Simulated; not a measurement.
Energy landscape near a SnTe2Pb structure

Theory: DFT PBEsol, scalar-relativistic, plane waves, PAW.

Plane waves to 420 eV, a k mesh through Γ of 8×8×6 on the computed 4-atom cell and Gaussian smearing (0.05 eV); no spin polarisation.

Reference cell:

```yaml
crystal:
  lattice:
    - [4.56486, 0.00000, 0.00000]
    - [0.00000, 4.56486, 0.00000]
    - [0.00000, 0.00000, 6.46548]
  atoms:
    - { symbol: Sn, position: [0.50000, 0.50000, 0.50000] }
    - { symbol: Te, position: [0.00000, 0.00000, 0.50000] }
    - { symbol: Te, position: [0.50000, 0.50000, 0.00000] }
    - { symbol: Pb, position: [0.00000, 0.00000, 0.00000] }
```

Each variant moves atoms of this cell by the vectors given, if any (Å), and then applies a symmetric strain (tensor components, Cartesian axes). The reference cell isn't relaxed at this level. Energies are per atom at zero smearing, counted from the lowest variant. Pressure is positive in compression.

1. strain (xx yy zz yz xz xy, %) -1.58 -1.58 7.42 0.00 0.00 0.00
2. strain (xx yy zz yz xz xy, %) -0.15 -0.74 1.05 -0.53 0.40 -0.36; moves: Sn1 (0.055, 0.009, 0.003); Te2 (0.040, -0.024, -0.013); Te3 (-0.028, 0.047, 0.020); Pb4 (-0.067, -0.032, -0.010)
3. strain (xx yy zz yz xz xy, %) 4.52 4.52 -1.48 0.00 0.00 0.00
4. strain (xx yy zz yz xz xy, %) -0.43 -0.43 2.57 0.00 0.00 0.00

```
variant  ΔE (meV/atom) P (GPa) largest force (eV/Å) gap on mesh (eV) space group
      1           60.2    -2.29                  0.00              0.10       P4/mmm
      2            0.0    -1.69                  0.13              0.03           P1
      3              ?        ?                     ?                 ?            ?
      4            8.7    -2.22                  0.00              0.06       P4/mmm
```

**Question.** Give the withheld rows.

**Answer.**
```tsv
variant	ΔE (meV/atom)	P (GPa)	largest force (eV/Å)	gap on mesh (eV)	space group
3	62.8	-3.73	0.00	0.09	P4/mmm
```

Spin-orbit coupling is left out, which matters for the bands of heavy elements.

Time and hardware: 4 timed runs behind this (PBEsol single point; inputs of 4 atoms) took 15 to 89 s of wall time each, on one thread (processor not recorded). Launch command: `dft run input.yaml --threads 1 --pin off --max-ram 1331MiB --backend cpu --events-out ev --progress --plain --runs-dir out`. The program was a development build.
